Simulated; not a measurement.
Crystal: YbS.

```
Yb S
1.0
     0.00000    2.83850    2.83850
     2.83850    0.00000    2.83850
     2.83850    2.83850    0.00000
Yb S
1 1
Direct
  0.50000 0.50000 0.50000
  0.00000 0.00000 0.00000
```

Base run:

| Item | Value |
| --- | --- |
| Program | unnamed code |
| Functional | PBE |
| Potentials or basis | built-in PAW |
| Cutoff | 420 eV (not typed: the program's choice for these potentials) |
| k mesh | 7 × 7 × 7 |
| Occupations | fermi-dirac, width 0.05 eV |
| Spin | collinear spin, ferromagnetic start |
| Starting moments | [0.8, 0.0] μB |
| Fixed moment | 0.8 μB |

Its results: pressure -4.1 GPa; site moments Yb +0.51; S +0.04 μB.

Question: The run is repeated on the same cell with these changes: fixed moment from 0.8 μB to 1.2 μB; moments at the start from [0.8, 0.0] to [1.2, 0.0]. What comes out?

Answer: Pressure -4.8 GPa; site moments Yb +0.73; S +0.08 μB.

Caveats: the total moment is fixed, so each spin has its own Fermi level; the thresholds are loose for stress.

Two timed runs behind this (PBE single point; inputs of 2 atoms) needed 1.4 s of wall time each, on 2 threads of Intel Xeon Platinum 8488C (Sapphire Rapids). The hosts were shared with other jobs. The program was a development build.
